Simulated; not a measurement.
# CoTe (P6_3/mmc): convergence with k mesh

Aim: find how far k mesh must go before the results for CoTe settle, at PBE. This setting moves, with any that are tied to it; all else stays.

Everything below comes from runs of the program. Logs are shortened: lines on timing, memory, paths and dates and some standing lists are left out, and cuts for length are marked.

### Step 1. Starting point

It takes space group P6_3/mmc (No. 194, hexagonal). Conventional cell: a = 3.886 Å, b = 3.886 Å, c = 5.360 Å, α = 90.00°, β = 90.00°, γ = 120.00°. Te (site symmetry -6m2) has 6 Co at 2.61 Å as nearest neighbours. Co (site symmetry -3m) is surrounded by 6 Te at 2.61 Å and 2 Co at 2.68 Å.

### Step 2. With k mesh 3 × 3 × 2

input.yaml reads:

```yaml
crystal:
  lattice:
    - [3.886, 0.0, 0.0]
    - [-1.943, 3.3653747191, 0.0]
    - [0.0, 0.0, 5.36]
  atoms:
    - { symbol: Te, position: [0.6666666667, 0.3333333333, 0.75] }
    - { symbol: Te, position: [0.3333333333, 0.6666666667, 0.25] }
    - { symbol: Co, position: [0.0, 0.0, 0.5], spin: 2.0 }
    - { symbol: Co, position: [0.0, 0.0, 0.0], spin: 2.0 }
hamiltonian:
  xc: pbe
  pseudopotentials: { kind: nc }
magnetization:
  spin_polarized: true
kpoints:
  mp_grid: { grid: [3, 3, 2] }
scf:
  occupations: { method: fermi_dirac, width: 0.05 }
output:
  forces: true
  stress: true
  eigenvalues: true
```

Potentials or basis: NC with PseudoDojo standard (PBE files).

Started as:

```
$ dft run input.yaml --threads 2 --pin off --max-ram 5632MiB --backend cpu --events-out ev --progress --plain --runs-dir out
```

Run time: 20 s. Hardware: 2 threads of Intel Xeon at 2.50GHz (Skylake/Cascade Lake), shared host; peak memory 0.62 GiB.

What came out:

| Property | Result |
| --- | --- |
| Free energy | -14255.7524 eV |
| Pressure | 0.3 GPa |
| Band gap on the k mesh | none (metal or under the smearing width) |
| Net moment | 0.23 μB per cell |
| Absolute moment | 0.27 μB per cell |
| Site moments | Te +0.00; Co +0.12 μB |

### Step 3. With k mesh 4 × 4 × 3

input.yaml: that of step 2 with these lines changed.

```diff
@@ -16,3 +16,3 @@
 kpoints:
-  mp_grid: { grid: [3, 3, 2] }
+  mp_grid: { grid: [4, 4, 3] }
 scf:
```

Potentials or basis: NC with PseudoDojo standard (PBE files).

Started as:

```
$ dft run input.yaml --threads 2 --pin off --max-ram 5632MiB --backend cpu --events-out ev --progress --plain --runs-dir out
```

It took 47 s on 2 threads of Intel Xeon at 2.50GHz (Skylake/Cascade Lake), shared host; peak memory 0.64 GiB.

Results:

* Free energy: -14255.7751 eV
* Pressure: 0.4 GPa
* Band gap on the k mesh: none (metal or under the smearing width)
* Net moment: 0.03 μB per cell
* Absolute moment: 0.03 μB per cell

### Step 4. With k mesh 5 × 5 × 3

input.yaml: that of step 3 with these lines changed.

```diff
@@ -16,3 +16,3 @@
 kpoints:
-  mp_grid: { grid: [4, 4, 3] }
+  mp_grid: { grid: [5, 5, 3] }
 scf:
```

Started as:

```
$ dft run input.yaml --threads 2 --pin off --max-ram 5632MiB --backend cpu --events-out ev --progress --plain --runs-dir out
```

It took 32 s on 2 threads of Intel Xeon at 2.50GHz (Skylake/Cascade Lake), shared host; peak memory 0.67 GiB.

Results:

```yaml
Free_energy: -14255.7762 eV
Pressure: 0.3 GPa
Band_gap_on_the_k_mesh: none (metal or under the smearing width)
Net_moment: 0.36 μB per cell
Absolute_moment: 0.38 μB per cell
Site_moments: Te +0.01; Co +0.18 μB
```

### Step 5. With k mesh 6 × 6 × 4

input.yaml: that of step 4 with these lines changed.

```diff
@@ -16,3 +16,3 @@
 kpoints:
-  mp_grid: { grid: [5, 5, 3] }
+  mp_grid: { grid: [6, 6, 4] }
 scf:
```

Started as:

```
$ dft run input.yaml --threads 2 --pin off --max-ram 5632MiB --backend cpu --events-out ev --progress --plain --runs-dir out
```

Run time: 57 s. Hardware: 2 threads of Intel Xeon at 2.50GHz (Skylake/Cascade Lake), shared host; peak memory 0.82 GiB.

Results:

```
Free energy            : -14255.7722 eV
Pressure               : 0.3 GPa
Band gap on the k mesh : none (metal or under the smearing width)
Net moment             : 0.29 μB per cell
Absolute moment        : 0.30 μB per cell
Site moments           : Te +0.00; Co +0.14 μB
```

### Step 6. With k mesh 7 × 7 × 5

input.yaml: that of step 5 with these lines changed.

```diff
@@ -16,3 +16,3 @@
 kpoints:
-  mp_grid: { grid: [6, 6, 4] }
+  mp_grid: { grid: [7, 7, 5] }
 scf:
```

Potentials or basis: NC with PseudoDojo standard (PBE files).

Started as:

```
$ dft run input.yaml --threads 2 --pin off --max-ram 5632MiB --backend cpu --events-out ev --progress --plain --runs-dir out
```

Wall time 73 s (2 threads of Intel Xeon at 2.50GHz (Skylake/Cascade Lake), shared host); peak memory 0.85 GiB.

The run converged. Its results:

```
Free energy            : -14255.7767 eV
Pressure               : 0.2 GPa
Band gap on the k mesh : none (metal or under the smearing width)
Net moment             : 0.00 μB per cell
Absolute moment        : 0.00 μB per cell
```

### Step 7. With k mesh 9 × 9 × 6

input.yaml: that of step 6 with these lines changed.

```diff
@@ -16,3 +16,3 @@
 kpoints:
-  mp_grid: { grid: [7, 7, 5] }
+  mp_grid: { grid: [9, 9, 6] }
 scf:
```

Started as:

```
$ dft run input.yaml --threads 2 --pin off --max-ram 5632MiB --backend cpu --events-out ev --progress --plain --runs-dir out
```

Wall time 1.9 min (2 threads of Intel Xeon at 2.50GHz (Skylake/Cascade Lake), shared host); peak memory 1.1 GiB.

The run converged. Its results:

```yaml
Free_energy: -14255.7827 eV
Pressure: 0.2 GPa
Band_gap_on_the_k_mesh: none (metal or under the smearing width)
Net_moment: 0.00 μB per cell
Absolute_moment: 0.00 μB per cell
```

### Step 8. With k mesh 11 × 11 × 7

input.yaml: that of step 7 with these lines changed.

```diff
@@ -16,3 +16,3 @@
 kpoints:
-  mp_grid: { grid: [9, 9, 6] }
+  mp_grid: { grid: [11, 11, 7] }
 scf:
```

Started as:

```
$ dft run input.yaml --threads 2 --pin off --max-ram 5632MiB --backend cpu --events-out ev --progress --plain --runs-dir out
```

Run time: 2.5 min. Hardware: 2 threads of Intel Xeon at 2.50GHz (Skylake/Cascade Lake), shared host; peak memory 1.3 GiB.

Results (log left out):

- Free energy: -14255.7811 eV
- Pressure: 0.2 GPa
- Band gap on the k mesh: none (metal or under the smearing width)
- Net moment: 0.00 μB per cell
- Absolute moment: 0.00 μB per cell

### Step 9. With k mesh 13 × 13 × 8

input.yaml: that of step 8 with these lines changed.

```diff
@@ -16,3 +16,3 @@
 kpoints:
-  mp_grid: { grid: [11, 11, 7] }
+  mp_grid: { grid: [13, 13, 8] }
 scf:
```

Potentials or basis: NC with PseudoDojo standard (PBE files).

Started as:

```
$ dft run input.yaml --threads 2 --pin off --max-ram 5632MiB --backend cpu --events-out ev --progress --plain --runs-dir out
```

The program printed:

```text
Warning: RAYON_NUM_THREADS=2 ignored (pool sized by the plan → 2); use --threads N
Engine: dft, x86_64-unknown-linux-gnu
Pseudopotentials: kind: nc
Pseudopotential: Te, nc, valence charge 16, recommended cutoff 1120 eV (normal), Te.nc.paw
Pseudopotential: Co, nc, valence charge 17, recommended cutoff 1306.14654 eV (normal), Co.nc.paw (PseudoDojo's, or run here from an input of PseudoDojo's: the run reads no file of this project's for it)
Functional definition: PBE
  parameter kappa = 0.804
  parameter beta = 0.06672455060314922
  exchange = pbe_x(kappa = kappa, mu = beta*pi^2/3)
  correlation = pbe_c(beta = beta)
Crystal: 4 atoms, lattice volume = 70.097 Å³
Basis set: ecut = 1306.14654 eV, 7591 PW (Γ), exchange–correlation on 96×96×128 points (8 copies of the dense FFT grid, shifted against one another)
Bands: 42, of which v1, the nominal top of the filled ones, is band 33 counted from 1 (32 counted from 0)
Symmetry: 24 space group operations
Space group: P63/mmc (ITA 194), of the structure as read, at distance tolerance 4.1e-5 Å
Magnetic group: BNS 194.263 (UNI 1493), of the structure as read, at distance tolerance 4.1e-5 Å
k-points: 105 of 1352
Non-local potential: Te, projectors of the file, l = 0: 3, l = 1: 3, l = 2: 2, l = 3: 2
Non-local potential: Co, projectors of the file, l = 0: 2, l = 1: 2, l = 2: 2
Initial density: superposition of atomic densities (chi_scale 0.1, normalization cell)
Starting moments: Σ|m| = 4 μB on 2 of 4 sites
Initial wavefunctions: pseudopotential atomic-orbital guess
[... 19 lines left out ...]
SCF iter  16: F=—  HF=-14255.779419 eV  |F-HF|=—  |Δ(HF+E_count)|=  9.50e-10  Δρ=1.05e-6 (↑5.14e-7 ↓1.05e-6)  dr2=3.48e-10  dr2_m=2.43e-10  M=0.000 μB ∫|m|=0.000 μB  β_m=0.99  ethr=1.40e-11  ⟨swp⟩=5.0  Hψ=27877  notcnv=0
SCF iter  17: F=-14255.779419 eV  HF=-14255.779419 eV  |F-HF|=2.55e-11  |Δ(HF+E_count)|=  2.75e-10  Δρ=2.83e-7 (↑1.98e-7 ↓2.83e-7)  dr2=4.81e-11  dr2_m=2.44e-11  M=0.000 μB ∫|m|=0.000 μB  ethr=1.00e-12  ⟨swp⟩=4.3  Hψ=20877  notcnv=0
WARN: the starting moments were not kept: the SCF closed with an absolute magnetisation of 6.4e-6 μB, where they sum to 4 μB in size (2 sites). That is at most 0.1 of that sum. Measured as dr2_m measures the in/out step, that magnetisation stands 4.9e-11 eV from none, at or under the dr2_threshold of 1.0e-7 eV: it is no larger than a step whose dr2_m would equal this threshold. The system may hold no moment; this SCF shows only that its start led to no more than that. To try another start: raise the starting moments (crystal.atoms[].spin, magnetization.per_species, magnetization.initial_magnetization, or on a non-collinear deck that types none of these the spinor_matrix: blocks that start its atoms; where the total moment is fixed, keep their sum and leave initial_magnetization as it is; typed ones take the place of any that the run laid by itself, positive ones on a crystal's lanthanoids without a Hubbard term where scf.initial_density.shell_occupations: [] is typed) or, if the notice of its spin-set hold's release reads "site moments contracting" or "site moments show no strong build", lengthen the hold (scf.mixing.spin_hold: { on: { confirm: 4 } }). Each may lead to a state that holds a moment. A second SCF, from the converged charge density, with the starting moments and any scf.initial_density.shell_occupations laid on it anew, would have followed, and was not run: the deck does not ask for one (magnetization.retry_lost_moments is false, the default). To let it run, set magnetization.retry_lost_moments: true and run the deck again, where that key's refused combinations let it; where memory then withholds it, that run's warning says so.
SCF 1 converged in 17 iterations: F = -14255.779419 eV  dr2 = 4.81e-11
SCF converged after 17 iterations
Magnetization: 0.0000 μB (33.0000 up, 33.0000 down)
Absolute magnetization: 0.0000 μB (∫|ρ↑−ρ↓|)
Spin contamination: 0.0000 ħ² per cell (⟨S²⟩ above its minimum at these occupations)
Per-site moments (μB) at R_I (Å): [(1.9169583627654685e-7, 1.0779806025033054), (1.9169583614944145e-7, 1.0779806025033054), (1.11448496018171e-6, 1.0779806025033054), (1.1144849602362923e-6, 1.0779806025033054)]
Free energy (F): -14255.779419 eV
Harris-Foulkes:  -14255.779419 eV  (|F-HF|=2.55e-11)
Internal energy: -14255.749572 eV  (E = F + TS)
E sigma→0 (E₀):  -14255.764495 eV
Entropy (-TS):   -0.029847 eV (-7.462 meV/atom)
Fermi energy:    15.985661 eV
--- Per-component energies (eV) ---
  E_band       = -892.440810
  E_kinetic    = 7207.772325
  E_local      = -10899.409593  (includes V_loc(G=0)·N_el)
  E_nonlocal   = -2939.443823
  E_hartree    = 3874.411456
  E_xc         = -3022.891065
  E_vxc        = -2010.183088  (∫ρ·V_xc dr)
  E_ewald      = -8476.188872
  E_smearing   = -0.029847  (= −TS)
  E_closure    = -0.000000  (closes the sum)
  Σ components = -14255.779419   (vs F -14255.779419, Δ=0.00e0)
--- Forces (eV/Å), atoms counted from 1 ---
  atom   1  Te    -0.00000000     0.00000000     0.00000000
  atom   2  Te     0.00000000    -0.00000000     0.00000000
  atom   3  Co    -0.00000000    -0.00000000     0.00000000
  atom   4  Co     0.00000000     0.00000000     0.00000000
  max |Σ_I F_I| component: 3.47e-18 eV/Å
--- Stress (GPa, compression-positive) ---
        0.902038      -0.000000       0.000000
        0.000000       0.902038       0.000000
        0.000000       0.000000      -1.302719
  P = ⅓ Tr σ = 0.1671 GPa (1.671 kbar)
--- Band table (eV; the first three rows and the last of 210) ---
  k-point 0 ↑: bands = ["-78.5984", "-78.5914", "-41.9864", "-41.9042", "-41.8855", "-41.8855", "-41.8775", "-41.8775", "-21.8148", "-21.8148", "-21.8075", "-21.8058", "-21.7931", "-21.7931", "-21.7922", "-21.7922", "-21.7911", "-21.7911", "1.4253", "4.6493", "8.7736", "11.6986", "11.6986", "13.3431", "14.0004", "14.0004", "14.4131", "14.4131", "15.1528", "15.1528", "15.2855", "15.2855", "16.4583", "17.3022", "18.1522", "18.1522", "18.4447", "20.6805", "21.4205", "21.4205", "23.8310", "23.8310"]
  k-point 1 ↑: bands = ["-78.5982", "-78.5916", "-41.9833", "-41.9073", "-41.8851", "-41.8851", "-41.8778", "-41.8778", "-21.8142", "-21.8142", "-21.8075", "-21.8058", "-21.7956", "-21.7956", "-21.7909", "-21.7909", "-21.7906", "-21.7906", "1.4993", "4.3919", "9.1392", "11.7559", "11.7559", "13.3768", "14.0362", "14.0362", "14.0902", "14.0902", "15.0536", "15.0536", "15.6786", "15.6786", "16.2933", "16.8753", "18.1129", "18.1129", "18.6413", "20.9145", "21.3812", "21.3812", "23.3878", "23.3878"]
  k-point 2 ↑: bands = ["-78.5974", "-78.5924", "-41.9744", "-41.9163", "-41.8843", "-41.8843", "-41.8787", "-41.8787", "-21.8125", "-21.8125", "-21.8073", "-21.8060", "-21.7990", "-21.7990", "-21.7904", "-21.7904", "-21.7894", "-21.7894", "1.7195", "3.8125", "10.0337", "11.9261", "11.9261", "13.4196", "13.5553", "13.5553", "14.1402", "14.1402", "14.9101", "14.9101", "15.9150", "15.9760", "16.2743", "16.2743", "17.9848", "17.9848", "19.1341", "21.2599", "21.3237", "21.3237", "22.6448", "22.6448"]
  k-point 104 ↓: bands = ["-78.5949", "-78.5949", "-41.9453", "-41.9453", "-41.8824", "-41.8824", "-41.8821", "-41.8821", "-21.8128", "-21.8128", "-21.8056", "-21.8056", "-21.7954", "-21.7954", "-21.7886", "-21.7886", "-21.7873", "-21.7873", "4.0347", "4.0347", "9.5465", "9.5465", "10.3163", "10.3163", "12.9801", "12.9801", "14.5090", "14.5090", "14.6696", "14.6696", "15.1075", "15.1075", "15.3652", "15.3652", "18.4992", "18.4992", "21.5737", "21.5737", "22.5057", "22.5057", "23.8532", "23.8532"]
```

It took 4 min on 2 threads of Intel Xeon at 2.50GHz (Skylake/Cascade Lake), shared host; peak memory 1.8 GiB.

Results:

| Item | Value |
| --- | --- |
| Free energy | -14255.7794 eV |
| Pressure | 0.2 GPa |
| Band gap on the k mesh | none (metal or under the smearing width) |
| Net moment | 0.00 μB per cell |
| Absolute moment | 0.00 μB per cell |

### Step 10. Result

| k mesh | energy less the tightest run, at zero smearing (meV/atom) | pressure (GPa) | absolute moment (μB) | SCF cycles | CPU time (s) | peak memory (GiB) |
| --- | --- | --- | --- | --- | --- | --- |
| 3 × 3 × 2 | 5.78 | 0.30 | 0.27 | 17 | 35 | 0.62 |
| 4 × 4 × 3 | 1.83 | 0.45 | 0.03 | 30 | 87 | 0.64 |
| 5 × 5 × 3 | 1.29 | 0.28 | 0.38 | 18 | 57 | 0.67 |
| 6 × 6 × 4 | 2.32 | 0.28 | 0.30 | 18 | 110 | 0.82 |
| 7 × 7 × 5 | 1.19 | 0.18 | 0.00 | 20 | 140 | 0.85 |
| 9 × 9 × 6 | -1.36 | 0.20 | 0.00 | 17 | 220 | 1.1 |
| 11 × 11 × 7 | -0.68 | 0.17 | 0.00 | 17 | 290 | 1.3 |
| 13 × 13 × 8 | 0.00 | 0.17 | 0.00 | 17 | 460 | 1.8 |

Against the tightest run, the energy stays within 1 meV/atom from 11 × 11 × 7 on; the pressure stays within 0.1 GPa from 7 × 7 × 5 on; the absolute moment stays within 0.02 μB from 7 × 7 × 5 on. Meshes of other sizes hit other points, so gaps and Fermi surfaces needn't settle smoothly. The tightest run that finished is the yardstick and may itself not be fully converged.

Caveats: the starting moments collapsed, and a magnetic state may lie lower; the starting moments weren't kept.
